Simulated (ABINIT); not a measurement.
Runs of ABINIT 10.8.3 (patched build) on BiO. The structure is trigonal, space group R3m (No. 160). The conventional cell has a = 4.000 Å, b = 4.000 Å, c = 9.367 Å, α = 90.00°, β = 90.00°, γ = 120.00°. Bi (site symmetry 3m) is surrounded by 4 O at 2.41 to 2.44 Å. Around O (site symmetry 3m) lie 4 Bi at 2.41 to 2.44 Å. The cell comes from a database or a generator and needn't be the stable form of this composition.

```csv
level,gap on the mesh (eV),pressure (GPa),largest force (eV/Å)
r2SCAN,none,(b),0.02
PBEsol,none,-3.4,0.04
PW91,none,-0.5,(a)
RPBE,none,1.8,-
LDA,none,-5.4,0.04
```

Alike in all rows: task single point; potentials or basis JTH PAW PBE v2.0; no spin polarisation; cell as given; k mesh 8 × 8 × 8; cutoff (eV) 762; smearing fermi-dirac 0.05 eV.

Problem. Estimate the missing entries.

Solution. (a) 0.01; (b) -2.3.

Caveats: the PAW data sets were made with another functional, which shifts forces and pressure a little; spin-orbit coupling is left out, which moves the levels of the heavy elements; an odd number of electrons without spin polarisation forces a metal; a magnetic or distorted state may lie lower.

A k mesh can miss the band edges, and the runs leave out spin-orbit coupling on Bi.

A gap of «none» marks a metal or a gap under the smearing width.

Runs at the PBE level aren't shown here.

Wall time of the runs with 2 atoms in the input: RPBE single point, 1.7 min; LDA single point, 1.7 min; PW91 single point, 1.8 min; PBEsol single point, 1.9 min; r2SCAN single point, 6.2 min. They ran on one thread of Arm Neoverse V1. Launch command: `abinit run.abi > log 2>&1`. The times give a sense of scale, and aren't a controlled comparison. The hosts were shared, so the times are rough.
